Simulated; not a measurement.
# EuCd2Sb2 (P-3m1): notebook

One crystal, EuCd2Sb2, is run at these levels: PBEsol; tasks: relaxation of cell and atoms.

All numbers are computed with an electronic-structure code; they aren't measurements. Logs are shortened: lines on timing, memory, paths and dates and some standing lists are left out, and cuts for length are marked.

### 1 Starting point

Symmetry: P-3m1, No. 164, trigonal system. The conventional cell has a = 4.744 Å, b = 4.744 Å, c = 7.705 Å, α = 90.00°, β = 90.00°, γ = 120.00°. Eu (site symmetry -3m) is surrounded by 6 Sb at 3.33 Å. Sb (site symmetry 3m) is surrounded by 4 Cd at 2.89 to 3.00 Å. Cd (site symmetry 3m) is surrounded by 4 Sb at 2.89 to 3.00 Å.

The cell is a database's computed one.

### 2 Relaxation of cell and atoms, PBEsol, collinear spin, ferromagnetic start

input.yaml

```yaml
crystal:
  lattice:
    - [4.7439215846, 0.0, 0.0]
    - [-2.3719607923, 4.1083566058, 0.0]
    - [0.0, 0.0, 7.70451817]
  atoms:
    - { symbol: Eu, position: [0.0, 0.0, 0.0], spin: 7.0 }
    - { symbol: Sb, position: [0.3333333333, 0.6666666667, 0.24558791] }
    - { symbol: Sb, position: [0.6666666667, 0.3333333333, 0.75441209] }
    - { symbol: Cd, position: [0.3333333333, 0.6666666667, 0.63469581] }
    - { symbol: Cd, position: [0.6666666667, 0.3333333333, 0.36530419] }
hamiltonian:
  xc: pbesol
  pseudopotentials: { kind: paw }
magnetization:
  spin_polarized: true
kpoints:
  mp_grid: { grid: [7, 7, 4] }
scf:
  occupations: { method: fermi_dirac, width: 0.05 }
output:
  forces: true
  stress: true
  eigenvalues: true
relax:
  f_tol: 0.01
  max_steps: 40
  cell: { stress_tol: 0.05 }
```

Potentials or basis: built-in PAW.

On the command line:

```sh
$ dft run input.yaml --threads 2 --pin off --max-ram 5632MiB --backend cpu --events-out ev --progress --plain --runs-dir out
```

The log of the run:

```text
Warning: RAYON_NUM_THREADS=2 ignored (pool sized by the plan → 2); use --threads N
Engine: dft, aarch64-unknown-linux-gnu
Pseudopotentials: kind: paw
Pseudopotential: Eu, paw, valence charge 17, recommended cutoff 420 eV (normal), Eu.paw
Pseudopotential: Sb, paw, valence charge 15, recommended cutoff 420 eV (normal), Sb.paw
Pseudopotential: Cd, paw, valence charge 20, recommended cutoff 420 eV (normal), Cd.paw
Functional definition: PBEsol
  exchange = pbesol_x
  correlation = pbesol_c
Crystal: 5 atoms, lattice volume = 150.159 Å³
Basis set: ecut = 420 eV, 2875 PW (Γ), exchange–correlation on 64×64×108 points (8 copies of the dense FFT grid, shifted against one another)
Bands: 57, of which v1, the nominal top of the filled ones, is band 44 counted from 1 (43 counted from 0)
Symmetry: 12 space group operations
Space group: P-3m1 (ITA 164), of the structure as read, at distance tolerance 5.3e-5 Å
Magnetic group: BNS 164.85 (UNI 1315), of the structure as read, at distance tolerance 5.3e-5 Å
k-points: 28 of 196
Non-local potential: Eu, projectors of the file, l = 0: 3, l = 1: 2, l = 2: 2, l = 3: 3
Non-local potential: Sb, projectors of the file, l = 0: 2, l = 1: 2, l = 2: 2, l = 3: 2
Non-local potential: Cd, projectors of the file, l = 0: 3, l = 1: 2, l = 2: 2, l = 3: 1
PAW form: soft (Blöchl's): semilocal exchange-correlation on the pseudo side does not see the compensation charge
PAW frozen core: Eu, regenerated for the run's functional, and the local potential with it (the file was generated under x = pbe(κ = 0.804, μ = 0.2195149727645171), c = pbe(β = 0.06672455060314922))
PAW frozen core: Sb, regenerated for the run's functional, and the local potential with it (the file was generated under x = pbe(κ = 0.804, μ = 0.2195149727645171), c = pbe(β = 0.06672455060314922))
PAW frozen core: Cd, regenerated for the run's functional, and the local potential with it (the file was generated under x = pbe(κ = 0.804, μ = 0.2195149727645171), c = pbe(β = 0.06672455060314922))
PAW one-centre angular grid: Eu, 590 points (default); XC on 64 Gauss nodes
PAW one-centre angular grid: Sb, 590 points (default); XC on 64 Gauss nodes
PAW one-centre angular grid: Cd, 590 points (default); XC on 64 Gauss nodes
Initial density: superposition of atomic densities (chi_scale 0.1, normalization cell)
Starting moments: Σ|m| = 7 μB on 1 of 5 sites
Initial wavefunctions: pseudopotential atomic-orbital guess
Functional: x = pbesol(κ = 0.804, μ = 0.12345679012345678), c = pbesol(β = 0.046)
SCF iter   1: F=—  HF=-37850.774826 eV  |F-HF|=—  |Δ(HF+E_count)|=         —  Δρ=3.17e-2 (↑3.17e-2 ↓1.78e-2)  dr2=4.50e0  dr2_m=4.93e-1  M=6.961 μB ∫|m|=7.134 μB  β_m=0.30  ethr=3.10e-3  ⟨swp⟩=6.6  Hψ=11438  notcnv=0  defer=3
Mixer restart at iter 1: flushing history
preconditioner: auto → Kerker (q_TF=auto, 2.491 Å⁻¹)  [metal: Δε(μ)=0.024 eV  Ē_g=9.436 eV  σ=0.050 eV  W_gap=0.12  n_scr=36 (ndim 8)  ℏωp=20.6 eV  f_vac=0.035  D(μ)=4.61/eV (n_scr^D=34)]
spin=Collinear: Kerker preconditioning applied to the charge; magnetization (m = ρ↑ − ρ↓) channel mixes plain (no charge-response kernel on spin).
SCF iter   2: F=—  HF=-37850.815924 eV  |F-HF|=—  |Δ(HF+E_count)|=   4.11e-2  Δρ=2.04e-2 (↑2.04e-2 ↓1.25e-2)  dr2=2.54e0  dr2_m=2.05e-1  M=6.946 μB ∫|m|=7.113 μB  β_m=0.53  ethr=3.10e-3  ⟨swp⟩=2.7  Hψ=4760  notcnv=0  defer=187
SCF iter   3: F=—  HF=-37850.985823 eV  |F-HF|=—  |Δ(HF+E_count)|=   1.70e-1  Δρ=1.18e-2 (↑1.18e-2 ↓4.45e-3)  dr2=7.17e-1  dr2_m=4.61e-2  M=6.956 μB ∫|m|=7.143 μB  β_m=0.57  ethr=2.92e-3  ⟨swp⟩=3.5  Hψ=5323  notcnv=0  defer=190
SCF iter   4: F=—  HF=-37851.155766 eV  |F-HF|=—  |Δ(HF+E_count)|=   1.70e-1  Δρ=2.86e-3 (↑2.86e-3 ↓2.54e-3)  dr2=1.18e-1  dr2_m=1.77e-3  M=6.964 μB ∫|m|=7.156 μB  β_m=0.72  ethr=8.24e-4  ⟨swp⟩=3.2  Hψ=6140  notcnv=0  defer=328
SCF iter   5: F=—  HF=-37851.155667 eV  |F-HF|=—  |Δ(HF+E_count)|=   9.90e-5  Δρ=1.36e-3 (↑1.36e-3 ↓1.32e-3)  dr2=3.65e-2  dr2_m=1.30e-4  M=6.966 μB ∫|m|=7.152 μB  β_m=0.85  ethr=1.36e-4  ⟨swp⟩=3.3  Hψ=5575  notcnv=0  defer=332
SCF iter   6: F=—  HF=-37851.147157 eV  |F-HF|=—  |Δ(HF+E_count)|=   8.51e-3  Δρ=9.57e-4 (↑9.57e-4 ↓5.84e-4)  dr2=5.07e-3  dr2_m=1.74e-4  M=6.964 μB ∫|m|=7.133 μB  β_m=0.92  ethr=4.20e-5  ⟨swp⟩=2.9  Hψ=5723  notcnv=0  defer=332
SCF iter   7: F=—  HF=-37851.149775 eV  |F-HF|=—  |Δ(HF+E_count)|=   2.62e-3  Δρ=3.30e-4 (↑3.30e-4 ↓2.01e-4)  dr2=9.58e-4  dr2_m=2.17e-5  M=6.962 μB ∫|m|=7.125 μB  β_m=0.96  ethr=5.83e-6  ⟨swp⟩=2.0  Hψ=5422  notcnv=0  defer=333
[... 78 lines left out ...]
basis re-selected at this cell: Δ(F+E_penalty+E_count) = +2.476e-3 eV, ΔP = +0.000 GPa vs the last step (what re-selecting the basis moved, of the pressure what is left beyond the Pulay correction that the steps carried, after the strain that the cell walked since its last selection, with what the two solves' SCF thresholds leave and, on support functions, any second-order correction that the steps lacked; it is no measure of the basis error at this ecutwfc). The dense FFT grid was sized anew with the basis: this SCF ran on 32×32×50 points, the steps before it on 32×32×54, so part of this shift can come from that change (see relax.cell in the input reference). This SCF's stress stands 1.91e-2 GPa from its target on what of the cell is left free (relax.cell.stress_tol is 5.00e-2 GPa) and its largest allowed force component is 4.11e-3 eV/Å (relax.f_tol is 1.00e-2 eV/Å): within both
SCF converged after 10 iterations
Magnetization: 6.9633 μB (46.9817 up, 40.0183 down)
Absolute magnetization: 7.1217 μB (∫|ρ↑−ρ↓|, with the PAW one-centre terms)
Spin contamination: 0.0282 ħ² per cell (⟨S²⟩ above its minimum at these occupations)
Per-site moments (μB) at R_I (Å): [(6.818102489017076, 1.3401777128996328), (-0.021706754604224797, 1.1805329739677601), (-0.021706754604224686, 1.1805329739677604), (0.0010127265922355313, 1.1805329739677604), (0.001012726592236068, 1.1805329739677601)]
Free energy (F): -37851.214956 eV
Harris-Foulkes:  -37851.214956 eV  (|F-HF|=0.00e0)
Internal energy: -37851.202549 eV  (E = F + TS)
E sigma→0 (E₀):  -37851.208753 eV
Entropy (-TS):   -0.012408 eV (-2.482 meV/atom)
Fermi energy:    11.323500 eV
--- Per-component energies (eV) ---
  E_band       = -1229.443925
  E_kinetic    = 1780.002117
  E_local      = -12344.230206  (includes V_loc(G=0)·N_el)
  E_nonlocal   = 1277.602629
  E_hartree    = 5595.884573
  E_xc         = -803.580505
  E_vxc        = -840.167519  (∫ρ·V_xc dr)
  E_paw        = -23315.833466  (= ΣΔE_a)
  E_vpaw       = -2294.420178  (= ΣTr[D̂ρ^β])
  E_aug_tail   = 0.000020  (compensation charges beyond the density's cutoff)
  E_ewald      = -10042.982177
  E_core_change = 1.934465  (= ΣΔE_core)
  E_smearing   = -0.012408  (= −TS)
  E_closure    = -0.000000  (closes the sum)
  Σ components = -37851.214956   (vs F -37851.214956, Δ=0.00e0)
--- Forces (eV/Å), atoms counted from 1 ---
  atom   1  Eu    -0.00000000     0.00000000     0.00000000
  atom   2  Sb     0.00000000    -0.00000000    -0.00318255
  atom   3  Sb     0.00000000     0.00000000     0.00318255
  atom   4  Cd     0.00000000    -0.00000000     0.00411154
  atom   5  Cd     0.00000000     0.00000000    -0.00411154
  max |Σ_I F_I| component: 9.25e-18 eV/Å
--- Stress (GPa, compression-positive) ---
       -0.019087       0.000000       0.000000
       -0.000000      -0.019087       0.000000
        0.000000       0.000000      -0.002176
  P = ⅓ Tr σ = -0.0134 GPa (-0.134 kbar)
--- Band table (eV; the first three rows and the last of 56) ---
  k-point 0 ↑: bands = ["-91.8059", "-91.8055", "-52.8974", "-52.8974", "-52.8949", "-52.8949", "-52.8875", "-52.8847", "-30.1480", "-17.4897", "-17.4897", "-17.4886", "-17.4886", "-17.4663", "-17.4662", "-17.4633", "-17.4633", "-17.4616", "-17.4616", "-9.0060", "-8.9225", "-8.9225", "0.4553", "0.9842", "1.9383", "1.9383", "1.9579", "1.9579", "2.1779", "2.1779", "2.2688", "2.3983", "2.3983", "2.8393", "6.0554", "9.3068", "9.3068", "10.2356", "10.4917", "10.4917", "10.9376", "10.9863", "10.9863", "11.0253", "11.2498", "11.6000", "11.6000", "11.6781", "11.7196", "12.5186", "12.6030", "12.6030", "13.8100", "13.8100", "14.6580", "14.6580", "15.9639"]
  k-point 1 ↑: bands = ["-91.8059", "-91.8055", "-52.8974", "-52.8974", "-52.8949", "-52.8949", "-52.8875", "-52.8847", "-30.1480", "-17.4899", "-17.4899", "-17.4884", "-17.4884", "-17.4663", "-17.4662", "-17.4632", "-17.4632", "-17.4617", "-17.4617", "-9.0062", "-8.9225", "-8.9225", "0.5544", "0.9544", "1.9350", "1.9350", "1.9604", "1.9604", "2.1808", "2.1808", "2.2689", "2.3955", "2.3955", "2.5828", "6.5930", "9.4390", "9.4390", "9.6782", "10.3364", "10.3364", "10.8156", "10.9871", "10.9871", "11.0253", "11.0299", "11.2212", "11.3860", "11.3860", "12.3182", "12.6577", "12.6577", "13.4046", "14.0807", "14.0807", "15.0150", "15.0150", "15.1098"]
  k-point 2 ↑: bands = ["-91.8059", "-91.8055", "-52.8974", "-52.8974", "-52.8949", "-52.8949", "-52.8875", "-52.8847", "-30.1480", "-17.4901", "-17.4901", "-17.4883", "-17.4883", "-17.4663", "-17.4662", "-17.4631", "-17.4631", "-17.4618", "-17.4618", "-9.0064", "-8.9225", "-8.9225", "0.7086", "0.8779", "1.9319", "1.9319", "1.9627", "1.9627", "2.1836", "2.1836", "2.2831", "2.3351", "2.3927", "2.3927", "7.3399", "8.8242", "9.6706", "9.6706", "10.0623", "10.0623", "10.9039", "10.9871", "10.9876", "10.9876", "11.0253", "11.0485", "11.2595", "11.2595", "12.4047", "12.6171", "12.6171", "14.1649", "14.7036", "14.7036", "15.0987", "15.0987", "15.3080"]
  k-point 27 ↓: bands = ["-91.8054", "-91.8053", "-52.8977", "-52.8967", "-52.8961", "-52.8946", "-52.8846", "-52.8841", "-27.0852", "-17.4943", "-17.4937", "-17.4936", "-17.4923", "-17.4712", "-17.4712", "-17.4682", "-17.4680", "-17.4678", "-17.4674", "-6.7403", "-6.7091", "-6.7027", "1.0059", "1.0211", "2.0097", "2.0782", "2.0974", "2.1407", "2.1655", "2.1924", "2.2212", "2.3435", "2.9446", "3.1405", "6.2163", "6.2994", "7.9621", "8.4300", "9.2872", "9.6396", "12.5966", "12.6253", "13.9434", "14.3295", "14.3702", "14.8133", "15.1194", "15.5054", "15.6253", "15.6370", "15.7070", "15.7302", "15.8620", "15.8971", "16.4614", "16.7439", "17.1278"]
--- Relaxed structure (4 steps of the walk, 4 accepted, 1 SCFs on fresh bases) ---
  F+E_penalty+E_count = -37851.21495638 eV   max|allowed force component| = 4.112e-3 eV/Å   (the final SCF, on the basis selected at the relaxed cell)
  cell:  # Å, volume = 142.1805 Å³
    - [4.699077965025225, 3.6670739413685484e-33, -2.7019137385839597e-17]
    - [-2.3495389825126125, 4.06952089207553, 1.3509568692919797e-17]
    - [-4.3881297617425025e-17, -9.864010827705324e-33, 7.4350534354506985]
  atoms:
    - { symbol: Eu, position: [5.996770856471263e-35, -4.922227147335676e-35, -3.1521930544912066e-19] }
    - { symbol: Sb, position: [0.33333333333333326, 0.6666666666666665, 0.24040965811967396] }
    - { symbol: Sb, position: [0.6666666666666666, 0.33333333333333326, 0.7595903418803261] }
    - { symbol: Cd, position: [0.33333333333333326, 0.6666666666666665, 0.6370556090706025] }
    - { symbol: Cd, position: [0.6666666666666666, 0.33333333333333326, 0.36294439092939723] }
```

Run time: 86 s. Hardware: 2 threads of Arm Neoverse V2, shared host; peak memory 0.69 GiB.

What came out:

```yaml
Free_energy: -37851.2150 eV
Relaxed_volume: 28.44 Å³/atom
Relaxed_cell: a = 4.699 Å, b = 4.699 Å, c = 7.435 Å, α = 90.00°, β = 90.00°, γ = 120.00°
Space_group_after_relaxing_to_0.05_Å: P-3m1 (No. 164)
Energy_gained_by_relaxing: 12.2 meV/atom
Ionic_steps: 5
Pressure_after_relaxing: 0.0 GPa
Largest_force_after_relaxing: 0.004 eV/Å
Band_gap_on_the_k_mesh: none (metal or under the smearing width)
Net_moment: 6.96 μB per cell
Absolute_moment: 7.12 μB per cell
Site_moments: Eu +6.82; Sb -0.02; Cd +0.00 μB
```

Forces on the atoms (eV/Å):
```
Eu   0.000  0.000  0.000
Sb   0.000  0.000 -0.003
Sb   0.000  0.000  0.003
Cd   0.000  0.000  0.004
Cd   0.000  0.000 -0.004
```

Step by step:
```csv
step,energy change (eV),largest force (eV/Å),volume (Å³)
1,0.0000,0.0179,150.16
2,-0.0596,0.0617,141.11
3,-0.0634,0.0288,142.18
4,-0.0636,0.0041,142.18
5,-0.0612,0.0041,142.18
```

Final structure:
```cif
data_structure
_symmetry_space_group_name_H-M 'P 1'
_symmetry_Int_Tables_number 1
_cell_length_a 4.6991
_cell_length_b 4.6991
_cell_length_c 7.4351
_cell_angle_alpha 90.000
_cell_angle_beta 90.000
_cell_angle_gamma 120.000
_cell_volume 142.18
loop_
_atom_site_label
_atom_site_type_symbol
_atom_site_fract_x
_atom_site_fract_y
_atom_site_fract_z
_atom_site_occupancy
Eu1 Eu 0.00000 0.00000 0.00000 1
Sb1 Sb 0.33333 0.66667 0.24041 1
Sb2 Sb 0.66667 0.33333 0.75959 1
Cd1 Cd 0.33333 0.66667 0.63706 1
Cd2 Cd 0.66667 0.33333 0.36294 1
```

Caveat: the plane-wave basis is chosen anew once the cell has moved, so the energies of steps on either side of that aren't comparable; spin-orbit coupling is left out, which moves the levels of the heavy elements; a cell with one magnetic atom can't hold antiferromagnetic order, which such compounds often take; without U or exact exchange the f levels are misplaced, which can close gaps and shift moments and volumes; the PAW data sets come from PBE, with cores solved anew for the run's functional, which leaves a small shift of forces and pressure. The state reached can hang on the start; a lower one may exist.

(Continued in part 2 of 3.)
